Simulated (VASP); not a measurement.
SiS2:

```xyz
6
Lattice="-2.7796 2.7796 4.3370 2.7796 -2.7796 4.3370 2.7796 2.7796 -4.3370" Properties=species:S:1:pos:R:3 pbc="T T T"
S     1.3898    1.5732    3.2527
S     1.5732   -1.3898    5.4212
S     1.2064    4.1694    1.0842
S     1.3898    1.2064   -1.0842
Si    0.0000    0.0000    0.0000
Si    0.0000    2.7796    2.1685
```

The cell comes from a database or a generator and needn't be the stable form of this composition.

```yaml
Program: VASP 6.6.1
Task: single point
Functional: PBE
Potentials_or_basis: VASP PAW PBE potentials, release 64 (S, Si)
Cutoff: 520 eV
k_mesh: 7 × 7 × 7
Occupations: fermi-dirac, width 0.05 eV
Spin: no spin polarisation
```

On this cell: pressure 1.9 GPa; largest force 0.214 eV/Å; band gap on the k mesh 3.26 eV, indirect (least direct gap 3.36 eV).

The same run follows on a disturbed copy (atoms moved at random, drawn with an rms of 0.05 Å):

```
S Si
1.0
    -2.77961    2.77961    4.33698
     2.77961   -2.77961    4.33698
     2.77961    2.77961   -4.33698
S Si
4 2
Direct
  0.65779 0.62288 0.53170
  0.36584 0.90705 0.03874
  0.87224 0.34217 0.96869
  0.07892 0.12010 0.45324
  0.00486 0.99787 0.00203
  0.74114 0.25111 0.49083
```

Q: What does the disturbed cell give?

A: The energy moves by +20.6 meV/atom; pressure 3.3 GPa; largest force 1.549 eV/Å; band gap on the k mesh 3.27 eV, indirect (least direct gap 3.41 eV).

Forces in eV/Å, atoms in the order of the input:
```
S    0.335 -0.571  0.258
S   -1.169  0.637  0.582
S   -0.379 -0.185  0.184
S    0.326  0.686 -0.313
Si   0.625 -1.390 -0.276
Si   0.263  0.824 -0.436
```

Stress tensor (GPa, compression positive):
```
 3.55 -1.21 -0.68
-1.21  3.82  1.10
-0.68  1.10  2.60
```

Caveats: an odd mesh through Γ misses points on the zone boundary, where band edges often lie.

Of two timed runs behind this (PBE single point; inputs of 6 atoms), the shorter needed 1.9 min of wall time and the longer 7.8 min, on one MPI rank of AMD EPYC 9R45 (Zen 5). Launch command: `mpirun -np 1 vasp_std > vasp.out`. The hosts were shared with other jobs, which can slow a run.
